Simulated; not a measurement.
## HgO₂: how the energy converges with the cutoff

HgO₂, P1, a = 3.519 Å, b = 3.503 Å, c = 3.534 Å, α, β, γ = 101.1°, 101.5°, 101.3°. The program: PBE, PAW, cutoff varied, Γ-centred 8×8×8 mesh on 3 atoms, Gaussian smearing 0.02 eV; no spin polarisation. Single points at one geometry with displaced atoms, the cutoff alone changed; ΔE is the energy at zero smearing over the run at 600 eV. The runs up to 350 eV lie under the cutoff recommended for these PAW datasets.

```
cutoff (eV)  ΔE (meV/atom)
        200        7726.73
        250        1624.88
        300         334.85
        350          64.30
        420              ?
```

Problem. Assume ΔE falls exponentially with the cutoff, fit y = ln ΔE against x, the cutoff in eV, to the other rows, and predict the missing value.

Solution. y = 8.952, 7.393, 5.814, 4.164. Means x = 275.0, y = 6.5808; Σ(Δx)² = 12500, ΣΔxΔy = -398.6; the slope is their ratio. y = 15.35 − 0.03189 x, a factor of ten per 72 eV. At 420 eV this gives ΔE = 7.07 meV/atom. The run gave 5.54, a ratio of 1.28. The decay is steady over these rows.

Time and hardware: 6 of the runs behind this (PBE single point; inputs of 3 atoms) took 3.2 to 13 s of wall time each (median 5.6 s), on 2 threads (processor not recorded). The program was a development build.
